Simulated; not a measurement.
Input and command of a calculation (plane waves; scalar-relativistic PAW potentials unless the input names others):

```yaml
crystal:
  lattice:
    - [2.9068881834, 0.0, 0.0]
    - [0.0, 2.9068881834, 0.0]
    - [0.0, 0.0, 30.842930052]
  atoms:
    - { symbol: Ti, position: [0.5, 0.0, 0.2454364898] }
    - { symbol: Ti, position: [0.0, 0.5, 0.3055935024] }
    - { symbol: Cd, position: [0.5, 0.0, 0.3819515039] }
    - { symbol: Cd, position: [0.0, 0.5, 0.4614727614] }
    - { symbol: Ti, position: [0.5, 0.0, 0.5369503007] }
    - { symbol: Ti, position: [0.0, 0.5, 0.6002530415] }
    - { symbol: Cd, position: [0.5, 0.0, 0.6754513899] }
    - { symbol: Cd, position: [0.0, 0.5, 0.7602011517] }
basis:
  ecutwfc: 420
kpoints:
  mp_grid: { grid: [12, 12, 1] }
hamiltonian:
  xc: pbe
  pseudopotentials: { kind: nc }
scf:
  occupations: { method: gaussian, width: 0.1 }
  max_iter: 50
output:
  forces: true
  eigenvalues: true
efield:
  axis: 3
  dipole_correction: true
  ramp_width: 0.04
magnetization:
  spin_polarized: true
  spin_orbit: true
```

```bash
dft run input.yaml --threads 1 --pin off --max-ram 3072MiB --backend cpu --events-out ev --progress --plain --runs-dir out
```

Problem. What will the program do with this input?

Solution. The program refuses it, because of spin-orbit coupling on scalar files and without noncollinear: true (magnetization: not typed → {"spin_polarized": true, "spin_orbit": true}; hamiltonian.pseudopotentials: not typed → {"kind": "nc"}). Without those keys it is accepted.

Abridged log:
```
Error: 2 input errors — fix all and re-run
  1. inconsistent input (magnetization.spin_orbit, magnetization.noncollinear): true requires noncollinear: true — spin–orbit coupling acts on 2-spinor wavefunctions; set both flags
  2. inconsistent input (magnetization.spin_orbit, hamiltonian.pseudopotentials.kind): true requires a fully-relativistic hamiltonian.pseudopotentials.kind (nc_fr or paw_fr), or kind: all_electron without datasets and paw, which then solves Dirac's equation on LAPW. paw_fr resolves this project's PAW files (source: dft) by j as it reads them
```